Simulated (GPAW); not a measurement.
The system is TbO2.

```
Tb O
1.0
     0.00000    2.61000    2.61000
     2.61000    0.00000    2.61000
     2.61000    2.61000    0.00000
Tb O
1 2
Direct
  0.00000 0.00000 0.00000
  0.75000 0.75000 0.75000
  0.25000 0.25000 0.25000
```

Base run:

* Program: GPAW 26.7.0
* Functional: r2SCAN
* Potentials or basis: GPAW PAW data sets (gpaw-data 1.2.1)
* Cutoff: 800 eV
* Basis: pw
* k mesh: 6 × 6 × 6
* Occupations: fermi-dirac, width 0.05 eV
* Spin: collinear spin, ferromagnetic start
* Starting moments: [6.0, 0.0, 0.0] μB
* Hubbard terms: Tb f U = 4 eV

Its results: band gap on the k mesh 0.87 eV, indirect (least direct gap 1.20 eV); pressure 5.4 GPa; net moment 7.00 μB per cell; site moments Tb +6.53; O +0.14 μB.

Problem. The run is repeated on the same cell with these changes: hubbard terms from Tb f U = 4 eV to Tb f U = 7 eV; band points from 60 to 100. What comes out?

Solution. Band gap on the k mesh 0.90 eV, indirect (least direct gap 1.33 eV); pressure 3.9 GPa; net moment 7.00 μB per cell; site moments Tb +6.66; O +0.09 μB.

Caveats: one-centre terms of the f shell are cut off; the magnetic or orbital state may not be the lowest; the PAW data sets were made with another functional, which shifts forces and pressure a little; spin-orbit coupling is left out, which moves the levels of the heavy elements.

Not every run made on this cell is shown here.

Time and hardware: of two timed runs behind this (r2SCAN+U band structure; inputs of 3 atoms), the shorter took 3.2 min of wall time and the longer 6.1 min, on one thread of AMD EPYC 9R14 (Zen 4) or Intel Xeon Platinum 8488C (Sapphire Rapids). The hosts were shared, so the times are rough.
